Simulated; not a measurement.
# MoW: an axial (c/a) deformation path

Aim: for MoW, follow an axial (c/a) deformation at fixed volume.

Program: an electronic-structure code. Level of theory: DFT PBEsol, scalar-relativistic, plane waves, PAW. These are calculated values, not measurements.

1 further run of the same task is left out (set aside as unsound or not needed).

## 1. The structure to begin with

Symmetry: Cmmm, No. 65, orthorhombic system. The conventional cell has a = 3.159 Å, b = 4.469 Å, c = 4.487 Å, α = 90.00°, β = 90.00°, γ = 90.00°. Mo (site symmetry mmm) has 4 Mo at 2.74 Å and 4 W at 2.74 Å as nearest neighbours. W (site symmetry mmm) has 4 W at 2.74 Å and 4 Mo at 2.74 Å as nearest neighbours.

As a file:

```
CELL_PARAMETERS angstrom
1.57928 -2.23430 0.00000
1.57928 2.23430 0.00000
0.00000 0.00000 4.48659
ATOMIC_POSITIONS crystal
Mo 0.00000 0.00000 0.00000
W 0.50000 0.50000 0.50000
```

Source of the structure: the Materials Project (structure only).

## 2. Probe: one point at the start

input.yaml

```yaml
crystal:
  lattice:
    - [1.5792827, -2.23429939, 0.0]
    - [1.5792827, 2.23429939, 0.0]
    - [0.0, 0.0, 4.48659404]
  atoms:
    - { symbol: Mo, position: [0.0, 0.0, 0.0] }
    - { symbol: W, position: [0.5, 0.5, 0.5] }
basis:
  ecutwfc: 420
kpoints:
  mp_grid: { grid: [8, 8, 4] }
hamiltonian:
  xc: pbesol
scf:
  occupations: { method: gaussian, width: 0.1 }
output:
  forces: true
  stress: true
  eigenvalues: true
```

On the command line:

```console
dft run input.yaml --threads 1 --pin off --max-ram 1228MiB --backend cpu --events-out ev --progress --plain --runs-dir out
```

Output, cut to the lines that bear on the results:

```text
[...]
SCF converged after 6 iterations
Free energy (F): -15154.029035 eV
[...]
E sigma→0 (E₀):  -15154.025987 eV
Entropy (-TS):   -0.006096 eV (-3.048 meV/atom)
Fermi energy:    21.474567 eV
[...]
--- Forces (eV/Å), atoms counted from 1 ---
  atom   1  Mo     0.00000000     0.00000000     0.00000000
  atom   2  W      0.00000000     0.00000000     0.00000000
[...]
--- Stress (GPa, compression-positive) ---
       -4.058007       0.000000       0.000000
        0.000000      -5.149183       0.000000
        0.000000       0.000000      -7.404356
  P = ⅓ Tr σ = -5.5372 GPa (-55.372 kbar)
--- Band table (eV; the first three rows and the last of 63) ---
  k-point 0: bands = ["-52.4477", "-39.5213", "-16.8772", "-16.3174", "-16.0824", "-13.5187", "-13.1492", "-12.9585", "12.9545", "15.9410", "18.1198", "20.2459", "20.2532", "20.3035", "22.6549", "23.1689", "23.3203", "23.7806"]
[...]
```

Wall time 2.4 s (1 thread of an Arm CPU, shared host); peak memory 0.31 GiB.

No relaxation comes first: the listed cell is the starting point.

## 3. The reference: the undisturbed cell on the scan's mesh

Changes to input.yaml since step 2:

```diff
@@ -11,3 +11,3 @@
 kpoints:
-  mp_grid: { grid: [8, 8, 4] }
+  mp_grid: { grid: [20, 20, 12] }
 hamiltonian:
@@ -15,3 +15,3 @@
 scf:
-  occupations: { method: gaussian, width: 0.1 }
+  occupations: { method: gaussian, width: 0.15 }
 output:
```

On the command line:

```console
dft run input.yaml --threads 1 --pin off --max-ram 1228MiB --backend cpu --events-out ev --progress --plain --runs-dir out
```

Output, cut to the lines that bear on the results:

```text
Warning: RAYON_NUM_THREADS=1 ignored (pool sized by the plan → 1); use --threads N
[...]
Pseudopotentials: kind: paw
Pseudopotential: Mo, paw, valence charge 14, recommended cutoff 420 eV (normal), Mo.paw
Pseudopotential: W, paw, valence charge 14, recommended cutoff 420 eV (normal), W.paw
Functional definition: PBEsol
[...]
Crystal: 2 atoms, lattice volume = 31.663 Å³
Basis set: ecut = 420 eV, 633 PW (Γ), exchange–correlation on 40×40×60 points (8 copies of the dense FFT grid, shifted against one another)
Bands: 18, of which v1, the nominal top of the filled ones, is band 14 counted from 1 (13 counted from 0)
Symmetry: 8 space group operations
Space group: Cmmm (ITA 65), of the structure as read, at distance tolerance 3.2e-5 Å
k-points: 777 of 4800
[...]
SCF iter   1: F=—  HF=-15154.039692 eV  |F-HF|=—  |Δ(HF+E_count)|=         —  Δρ=6.92e-3  dr2=3.66e-2  ethr=1.77e-3  ⟨swp⟩=5.0  Hψ=59761  notcnv=0
[...]
SCF iter   6: F=-15154.036033 eV  HF=-15154.036033 eV  |F-HF|=2.27e-8  |Δ(HF+E_count)|=   8.93e-8  Δρ=1.29e-5  dr2=3.40e-8  ethr=3.57e-10  ⟨swp⟩=6.1  Hψ=62117  notcnv=0
[...]
SCF converged after 6 iterations
Free energy (F): -15154.036033 eV
[...]
E sigma→0 (E₀):  -15154.030131 eV
Entropy (-TS):   -0.011804 eV (-5.902 meV/atom)
Fermi energy:    21.587610 eV
[...]
--- Forces (eV/Å), atoms counted from 1 ---
  atom   1  Mo     0.00000000     0.00000000     0.00000000
  atom   2  W     -0.00000000     0.00000000     0.00000000
[...]
--- Stress (GPa, compression-positive) ---
       -5.533658       0.000000       0.000000
        0.000000      -5.392555       0.000000
        0.000000       0.000000      -6.623544
  P = ⅓ Tr σ = -5.8499 GPa (-58.499 kbar)
--- Band table (eV; the first three rows and the last of 777) ---
  k-point 0: bands = ["-52.4427", "-39.5161", "-16.8711", "-16.3128", "-16.0787", "-13.5026", "-13.1479", "-12.9621", "12.9557", "15.9413", "18.1158", "20.2488", "20.2491", "20.3109", "22.6579", "23.1674", "23.3252", "23.7838"]
[...]
```

Wall time 24 s (1 thread of an Arm CPU, shared host); peak memory 0.61 GiB.

Reference values: F = -15154.0360 eV; pressure -5.85 GPa; largest force 0.000 eV/Å; gap on the mesh none (metal).

## 4. Next: an axial (c/a) deformation path

At fixed volume and fractional coordinates, lengths along (0.000, 0.000, 1.000) are scaled against those across it; ρ is that ratio over its starting value.

## 5. Point ρ = 0.850

Changes to input.yaml since step 3:

```diff
@@ -2,5 +2,5 @@
   lattice:
-    - [1.5792827, -2.23429939, 0.0]
-    - [1.5792827, 2.23429939, 0.0]
-    - [0.0, 0.0, 4.48659404]
+    - [1.6671969332, -2.3586765631, 0.0]
+    - [1.6671969332, 2.3586765631, 0.0]
+    - [0.0, 0.0, 4.025897612]
   atoms:
```

On the command line:

```console
dft run input.yaml --threads 1 --pin off --max-ram 1228MiB --backend cpu --events-out ev --progress --plain --runs-dir out
```

Output, cut to the lines that bear on the results:

```text
Warning: RAYON_NUM_THREADS=1 ignored (pool sized by the plan → 1); use --threads N
[...]
[... 4 set-up lines as earlier in the session ...]
[...]
Crystal: 2 atoms, lattice volume = 31.663 Å³
Basis set: ecut = 420 eV, 627 PW (Γ), exchange–correlation on 40×40×54 points (8 copies of the dense FFT grid, shifted against one another)
Bands: 18, of which v1, the nominal top of the filled ones, is band 14 counted from 1 (13 counted from 0)
[... 2 set-up lines as earlier in the session ...]
k-points: 777 of 4800
[...]
SCF iter   1: F=—  HF=-15153.667102 eV  |F-HF|=—  |Δ(HF+E_count)|=         —  Δρ=7.69e-3  dr2=2.98e-2  ethr=1.77e-3  ⟨swp⟩=5.0  Hψ=60819  notcnv=0
[...]
SCF iter   6: F=-15153.662599 eV  HF=-15153.662599 eV  |F-HF|=5.35e-10  |Δ(HF+E_count)|=   2.86e-8  Δρ=7.94e-6  dr2=9.12e-9  ethr=3.57e-10  ⟨swp⟩=6.0  Hψ=59129  notcnv=0
[...]
SCF converged after 6 iterations
Free energy (F): -15153.662599 eV
[...]
E sigma→0 (E₀):  -15153.655562 eV
Entropy (-TS):   -0.014074 eV (-7.037 meV/atom)
Fermi energy:    21.599616 eV
[...]
--- Forces (eV/Å), atoms counted from 1 ---
  atom   1  Mo     0.00000000     0.00000000     0.00000000
  atom   2  W      0.00000000     0.00000000     0.00000000
[...]
--- Stress (GPa, compression-positive) ---
      -11.658645       0.000000       0.000000
        0.000000     -13.413499       0.000000
        0.000000       0.000000      19.328805
  P = ⅓ Tr σ = -1.9144 GPa (-19.144 kbar)
--- Band table (eV; the first three rows and the last of 777) ---
  k-point 0: bands = ["-52.4360", "-39.4027", "-16.9291", "-16.5377", "-16.3057", "-13.3609", "-13.2259", "-13.0883", "13.0425", "15.7448", "17.7422", "18.7690", "20.2323", "21.3556", "22.8315", "23.5850", "23.7123", "24.6226"]
[...]
```

It took 23 s on 1 thread of an Arm CPU, shared host; peak memory 0.61 GiB.

## 6. Point ρ = 1.200

Changes to input.yaml since step 5:

```diff
@@ -2,5 +2,5 @@
   lattice:
-    - [1.6671969332, -2.3586765631, 0.0]
-    - [1.6671969332, 2.3586765631, 0.0]
-    - [0.0, 0.0, 4.025897612]
+    - [1.4861619205, -2.1025562253, 0.0]
+    - [1.4861619205, 2.1025562253, 0.0]
+    - [0.0, 0.0, 5.0664559663]
   atoms:
```

On the command line:

```console
dft run input.yaml --threads 1 --pin off --max-ram 1228MiB --backend cpu --events-out ev --progress --plain --runs-dir out
```

Output, cut to the lines that bear on the results:

```text
Warning: RAYON_NUM_THREADS=1 ignored (pool sized by the plan → 1); use --threads N
[...]
[... 4 set-up lines as earlier in the session ...]
[...]
Crystal: 2 atoms, lattice volume = 31.663 Å³
Basis set: ecut = 420 eV, 623 PW (Γ), exchange–correlation on 36×36×72 points (8 copies of the dense FFT grid, shifted against one another)
Bands: 18, of which v1, the nominal top of the filled ones, is band 14 counted from 1 (13 counted from 0)
[... 2 set-up lines as earlier in the session ...]
k-points: 777 of 4800
[...]
SCF iter   1: F=—  HF=-15153.429890 eV  |F-HF|=—  |Δ(HF+E_count)|=         —  Δρ=6.57e-3  dr2=2.10e-2  ethr=1.77e-3  ⟨swp⟩=5.0  Hψ=61315  notcnv=0
[...]
the search or the solves at the SCF's close seem to have found levels that the self-consistency loop had missed (the run counts 2). By its estimate they hold under 1e-12 electrons; where the run keeps them, the occupations were computed again with them
[...]
SCF converged after 6 iterations
Free energy (F): -15153.427066 eV
[...]
E sigma→0 (E₀):  -15153.420030 eV
Entropy (-TS):   -0.014072 eV (-7.036 meV/atom)
Fermi energy:    21.621479 eV
[...]
--- Forces (eV/Å), atoms counted from 1 ---
  atom   1  Mo    -0.00000000     0.00000000     0.00000000
  atom   2  W      0.00000000     0.00000000     0.00000000
[...]
--- Stress (GPa, compression-positive) ---
       19.492085       0.000000       0.000000
        0.000000      17.710003       0.000000
        0.000000       0.000000     -31.654404
  P = ⅓ Tr σ = 1.8492 GPa (18.492 kbar)
--- Band table (eV; the first three rows and the last of 777) ---
  k-point 0: bands = ["-52.4524", "-39.6307", "-16.8543", "-15.9900", "-15.7049", "-13.6631", "-12.8897", "-12.6545", "12.9136", "15.8877", "18.2155", "18.8705", "19.1921", "20.9373", "22.2242", "23.2440", "24.0124", "24.1429"]
[...]
```

Wall time 30 s (1 thread of an Arm CPU, shared host); peak memory 0.61 GiB.

## 7. Point ρ = 0.920

Changes to input.yaml since step 6:

```diff
@@ -2,5 +2,5 @@
   lattice:
-    - [1.4861619205, -2.1025562253, 0.0]
-    - [1.4861619205, 2.1025562253, 0.0]
-    - [0.0, 0.0, 5.0664559663]
+    - [1.6237927657, -2.2972702644, 0.0]
+    - [1.6237927657, 2.2972702644, 0.0]
+    - [0.0, 0.0, 4.2439995253]
   atoms:
```

On the command line:

```console
dft run input.yaml --threads 1 --pin off --max-ram 1228MiB --backend cpu --events-out ev --progress --plain --runs-dir out
```

Output, cut to the lines that bear on the results:

```text
Warning: RAYON_NUM_THREADS=1 ignored (pool sized by the plan → 1); use --threads N
[...]
[... 4 set-up lines as earlier in the session ...]
[...]
Crystal: 2 atoms, lattice volume = 31.663 Å³
Basis set: ecut = 420 eV, 621 PW (Γ), exchange–correlation on 40×40×60 points (8 copies of the dense FFT grid, shifted against one another)
Bands: 18, of which v1, the nominal top of the filled ones, is band 14 counted from 1 (13 counted from 0)
[... 2 set-up lines as earlier in the session ...]
k-points: 777 of 4800
[...]
SCF iter   1: F=—  HF=-15153.938291 eV  |F-HF|=—  |Δ(HF+E_count)|=         —  Δρ=7.08e-3  dr2=3.37e-2  ethr=1.77e-3  ⟨swp⟩=5.0  Hψ=60289  notcnv=0
[...]
SCF iter   6: F=-15153.934343 eV  HF=-15153.934343 eV  |F-HF|=8.43e-9  |Δ(HF+E_count)|=   5.17e-8  Δρ=1.05e-5  dr2=1.93e-8  ethr=3.57e-10  ⟨swp⟩=6.2  Hψ=61327  notcnv=0
[...]
SCF converged after 6 iterations
Free energy (F): -15153.934343 eV
[...]
E sigma→0 (E₀):  -15153.928175 eV
Entropy (-TS):   -0.012335 eV (-6.167 meV/atom)
Fermi energy:    21.603013 eV
[...]
--- Forces (eV/Å), atoms counted from 1 ---
  atom   1  Mo     0.00000000     0.00000000     0.00000000
  atom   2  W      0.00000000    -0.00000000     0.00000000
[...]
--- Stress (GPa, compression-positive) ---
      -12.025961       0.000000       0.000000
        0.000000     -10.205623      -0.000000
        0.000000      -0.000000       7.925631
  P = ⅓ Tr σ = -4.7687 GPa (-47.687 kbar)
--- Band table (eV; the first three rows and the last of 777) ---
  k-point 0: bands = ["-52.4403", "-39.4604", "-16.9018", "-16.4322", "-16.2054", "-13.4294", "-13.2062", "-13.0408", "12.9960", "15.8666", "17.9504", "19.4755", "20.4015", "20.7961", "23.0383", "23.3931", "23.6158", "24.0638"]
[...]
```

Run time: 24 s. Hardware: 1 thread of an Arm CPU, shared host; peak memory 0.61 GiB.

## 8. At ρ = 1.100

Changes to input.yaml since step 7:

```diff
@@ -2,5 +2,5 @@
   lattice:
-    - [1.6237927657, -2.2972702644, 0.0]
-    - [1.6237927657, 2.2972702644, 0.0]
-    - [0.0, 0.0, 4.2439995253]
+    - [1.5298974342, -2.1644312978, 0.0]
+    - [1.5298974342, 2.1644312978, 0.0]
+    - [0.0, 0.0, 4.7809246445]
   atoms:
```

On the command line:

```console
dft run input.yaml --threads 1 --pin off --max-ram 1228MiB --backend cpu --events-out ev --progress --plain --runs-dir out
```

Output, cut to the lines that bear on the results:

```text
Warning: RAYON_NUM_THREADS=1 ignored (pool sized by the plan → 1); use --threads N
[...]
[... 4 set-up lines as earlier in the session ...]
[...]
Crystal: 2 atoms, lattice volume = 31.663 Å³
Basis set: ecut = 420 eV, 637 PW (Γ), exchange–correlation on 36×36×64 points (8 copies of the dense FFT grid, shifted against one another)
Bands: 18, of which v1, the nominal top of the filled ones, is band 14 counted from 1 (13 counted from 0)
[... 2 set-up lines as earlier in the session ...]
k-points: 777 of 4800
[...]
SCF iter   1: F=—  HF=-15153.865737 eV  |F-HF|=—  |Δ(HF+E_count)|=         —  Δρ=6.91e-3  dr2=3.29e-2  ethr=1.77e-3  ⟨swp⟩=5.0  Hψ=60705  notcnv=0
[...]
SCF iter   6: F=-15153.862390 eV  HF=-15153.862390 eV  |F-HF|=1.96e-8  |Δ(HF+E_count)|=   1.27e-7  Δρ=1.12e-5  dr2=2.78e-8  ethr=3.57e-10  ⟨swp⟩=5.6  Hψ=58669  notcnv=0
[...]
SCF converged after 6 iterations
Free energy (F): -15153.862390 eV
[...]
E sigma→0 (E₀):  -15153.856484 eV
Entropy (-TS):   -0.011811 eV (-5.905 meV/atom)
Fermi energy:    21.580668 eV
[...]
--- Forces (eV/Å), atoms counted from 1 ---
  atom   1  Mo     0.00000000     0.00000000     0.00000000
  atom   2  W      0.00000000     0.00000000     0.00000000
[...]
--- Stress (GPa, compression-positive) ---
        6.894271       0.000000      -0.000000
        0.000000       3.413077      -0.000000
       -0.000000      -0.000000     -21.554870
  P = ⅓ Tr σ = -3.7492 GPa (-37.492 kbar)
--- Band table (eV; the first three rows and the last of 777) ---
  k-point 0: bands = ["-52.4460", "-39.5760", "-16.8520", "-16.1571", "-15.9007", "-13.5880", "-13.0340", "-12.8283", "12.9252", "15.9474", "18.2180", "19.6243", "19.6758", "21.3150", "21.6941", "23.1025", "23.7243", "23.8249"]
[...]
```

Run time: 24 s. Hardware: 1 thread of an Arm CPU, shared host; peak memory 0.6 GiB.

## 9. All points together

All points in order; energies are free energies above the reference cell:

| ρ | ΔE (meV/atom) | pressure (GPa) | space group |
| --- | --- | --- | --- |
| 0.850 | 186.7 | -1.9 | Cmmm |
| 0.920 | 50.8 | -4.8 | Cmmm |
| 1.000 | 0.0 | -5.8 | Cmmm |
| 1.100 | 86.8 | -3.7 | Cmmm |
| 1.200 | 304.5 | 1.8 | Cmmm |

## 10. What came out

```
     quantity                        value
highest point  304.5 meV/atom at ρ = 1.200
```

What this shows: The undisturbed cell stays the lowest of the sampled points. No sampled point inside the path is a dip, apart from those named. Spin-orbit coupling is left out for W.
